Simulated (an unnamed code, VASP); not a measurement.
LiH in VASP and in the unnamed code

Contents of INCAR:

```
SYSTEM = LiH
PREC = Accurate
ENCUT = 520
EDIFF = 1E-6
ISMEAR = 0
SIGMA = 0.02
LREAL = .FALSE.
LASPH = .TRUE.
NELM = 100
ALGO = Normal
ISIF = 2
LWAVE = .FALSE.
LCHARG = .FALSE.
GGA = PE
NBANDS = 9
```

Contents of KPOINTS:

```
Automatic mesh
0
G
  10 10 10
  0 0 0
```

Contents of POSCAR:

```
LiH
1.0
    0.0169104000      2.0619915750      2.0619915750
    2.1147146250     -0.0321948000      2.1110967750
    2.1147146250      2.1110967750     -0.0321948000
Li H
1 1
Direct
    0.0000000000     -0.0104370005      0.0104370005
    0.5000000000      0.5104370005      0.4895629995
```

Input for the unnamed code:

```yaml
crystal:
  lattice:
    - [0.0169104, 2.061991575, 2.061991575]
    - [2.114714625, -0.0321948, 2.111096775]
    - [2.114714625, 2.111096775, -0.0321948]
  atoms:
    - { symbol: Li, position: [0.0, -0.0104370005, 0.0104370005] }
    - { symbol: H, position: [0.5, 0.5104370005, 0.4895629995] }
basis:
  ecutwfc: 420
kpoints:
  mp_grid: { grid: [10, 10, 10] }
hamiltonian:
  xc: pbe
scf:
  occupations: { method: gaussian, width: 0.02 }
output:
  forces: true
  stress: true
  eigenvalues: true
  write_density: true
  write_potential: true
  elf: true
  volumetric_format: npy
```

Alike in both runs: task single point; functional PBE; k mesh 10 × 10 × 10; occupations gaussian, width 0.02 eV; no spin polarisation.

|  | VASP | unnamed code |
| --- | --- | --- |
| version | VASP 6.6.1 | unnamed code |
| potentials or method | VASP PAW PBE potentials, release 64 (Li_sv, H) | scalar-relativistic, plane waves, PAW |
| plane-wave cutoff (eV) | 520 | 420 |
| valence electrons in the cell | 4 | 4 |

VASP gave:

```
gap on the k mesh at the Fermi level (eV) : 3.05
least direct gap on the mesh (eV)         : 3.07
rms of the force components (eV/Å)        : 0.022
```

Question: What did the unnamed code give for the same quantities?

Answer: gap on the k mesh at the Fermi level (eV): 3.06; least direct gap on the mesh (eV): 3.07; rms of the force components (eV/Å): 0.022.

Atom by atom the forces differ by 0.000 eV/Å (rms over components).

 A k mesh can miss the band edges.

How long it took:

|  | VASP | unnamed code |
| --- | --- | --- |
| wall time | not given | 21 s |
| run on | 1 core | 1 thread |
| processor | Intel Xeon Platinum 8259CL (Skylake/Cascade Lake) | not recorded |
| launch command | `mpirun -np 1 vasp_std > vasp.out` | `dft run input.yaml --threads 1 --pin off --max-ram 1331MiB --backend cpu --events-out ev --progress --plain --runs-dir out` |

Each run was timed once on a host shared with other jobs, which can slow it. A run may also have computed things that aren't shown. The unnamed code was a development build. These times show the scale of the cost.
